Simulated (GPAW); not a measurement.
Sr3SnO, 5 atoms in the cell. Symmetry: Pm-3m, No. 221, cubic system. The conventional cell has a = 5.120 Å, b = 5.120 Å, c = 5.120 Å, α = 90.00°, β = 90.00°, γ = 90.00°. Sn (site symmetry m-3m) is surrounded by 12 Sr at 3.62 Å. Around Sr (site symmetry 4/mmm) lie 2 O at 2.56 Å. O (site symmetry m-3m) is surrounded by 6 Sr at 2.56 Å. 

| Property | Result |
| --- | --- |
| Program | GPAW 26.7.0 |
| Task | band structure |
| Functional | BLYP |
| Potentials or basis | PAW data sets generated in the run's folder for this functional |
| Cutoff | 800 eV |
| Basis | pw |
| k mesh | 4 × 4 × 4 |
| Occupations | fermi-dirac, width 0.05 eV |
| Spin | spin-orbit coupling, no magnetisation |
| Eigensolver | davidson |
| Maxiter | 150 |
| Band path | GXMGRX,MR |
| Band points | 80 |
| spin axis theta (degrees) | 90 |
| spin axis phi (degrees) | 45 |
| Soc after scf | second variation |

Potentials or basis: PAW data sets generated in the run's folder for this functional, pw.

Launch:

```console
$ gpaw-setup -f BLYP O Sn Sr
$ OMP_NUM_THREADS=1 python run.py
```

Hardware: 1 thread of Intel(R) Xeon(R) 6975P-C (Granite Rapids) (shared host).

Q: How long does it take, and how much memory?

A: Wall time 3.6 min on 1 thread of Intel(R) Xeon(R) 6975P-C (Granite Rapids), with other jobs on the host, peak memory 1.1 GiB. Counts: scf iterations 18, plane waves 6931, bands 41, k points 10.
